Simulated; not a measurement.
Input and command of a calculation (plane waves; scalar-relativistic PAW potentials unless the input names others):

```yaml
crystal:
  lattice:
    - [0.0, 2.3936367588, 2.3936367588]
    - [2.3936367588, 0.0, 2.3936367588]
    - [2.3936367588, 2.3936367588, 0.0]
  atoms:
    - { symbol: Sc, position: [0.0, 0.0, 0.0] }
    - { symbol: H, position: [0.25, 0.25, 0.25] }
    - { symbol: H, position: [0.75, 0.75, 0.75] }
basis:
  ecutwfc: 420
kpoints:
  mp_grid: { grid: [16, 16, 16] }
hamiltonian:
  xc: pbesol
scf:
  occupations: { method: gaussian, width: 0.1 }
  max_iter: 5
output:
  forces: true
  eigenvalues: true
  stress: true
```

```bash
dft run input.yaml --threads 1 --pin off --max-ram 1331MiB --backend cpu --events-out ev --progress --plain --runs-dir out
```

Abridged log:
```
Pseudopotentials: kind: paw
Pseudopotential: Sc, paw, valence charge 11, recommended cutoff 420 eV (normal)
Pseudopotential: H, paw, valence charge 1, recommended cutoff 420 eV (normal)
Functional definition: PBEsol
Crystal: 3 atoms, lattice volume = 27.429 Å³
Basis set: ecut = 420 eV, 531 PW (Γ), exchange–correlation on 48×48×48 points (8 copies of the dense FFT grid, shifted against one another)
Bands: 11, of which v1, the nominal top of the filled ones, is band 7 counted from 1 (6 counted from 0)
Symmetry: 48 space group operations
Space group: Fm-3m (ITA 225), of the structure as read, at distance tolerance 3.0e-5 Å
k-points: 145 of 4096
Initial density: superposition of atomic densities (neutral atoms: chi_scale 0, normalization atom), corrected by the library's trained network
Initial wavefunctions: pseudopotential atomic-orbital guess
Functional: x = pbesol(κ = 0.804, μ = 0.12345679), c = pbesol(β = 0.046)
SCF iter   1: F=—  HF=-2144.875752 eV  |F-HF|=—  |Δ(HF+E_count)|=         —  Δρ=7.59e-3  dr2=1.01e-2  ethr=1.77e-3  ⟨swp⟩=4.1  Hψ=8115  notcnv=0
SCF iter   2: F=—  HF=-2144.872794 eV  |F-HF|=—  |Δ(HF+E_count)|=   2.96e-3  Δρ=4.08e-3  dr2=3.12e-3  ethr=7.76e-5  ⟨swp⟩=1.0  Hψ=2755  notcnv=0
SCF iter   3: F=—  HF=-2144.871757 eV  |F-HF|=—  |Δ(HF+E_count)|=   1.04e-3  Δρ=3.43e-4  dr2=3.02e-5  ethr=2.40e-5  ⟨swp⟩=2.8  Hψ=8520  notcnv=0
SCF iter   4: F=—  HF=-2144.871758 eV  |F-HF|=—  |Δ(HF+E_count)|=   7.61e-7  Δρ=2.00e-4  dr2=7.97e-6  ethr=2.32e-7  ⟨swp⟩=2.4  Hψ=6989  notcnv=0
SCF iter   5: F=—  HF=-2144.871756 eV  |F-HF|=—  |Δ(HF+E_count)|=   1.80e-6  Δρ=7.08e-5  dr2=1.12e-6  ethr=6.13e-8  ⟨swp⟩=1.4  Hψ=5018  notcnv=0
```

Task: Find the fault.

Result: The fault is too few SCF iterations (scf.max_iter: not typed → 5, the first being the value of the sound run). Setting it back cures it. The log, from which this was withheld above, says: «Error: did not converge after 5 iterations: dr2 = 1.12e-6 (threshold 1.00e-7), under the density mixer `msr1`, which `scf.mixing.algorithm: auto` chose by the deck's other keys (type `scf.mixing.algorithm: msr1` to keep it); raise `scf.max_iter`, which need not help a stalled SCF, or adjust the mixing (`scf.mixing`) or, under a smearing, its width (`scf.occupations.width` …» The run stopped without converging. A reference run from the same start on usual settings converged with pressure -3.71 GPa, largest force 0.000 eV/Å, no gap on the mesh.

Timing: of two timed runs behind this (inputs of 3 atoms; 1 unconverged or failed), the shorter lasted 5.4 s of wall time and the longer 6.2 s, on one thread (processor not recorded). The program was a development build.
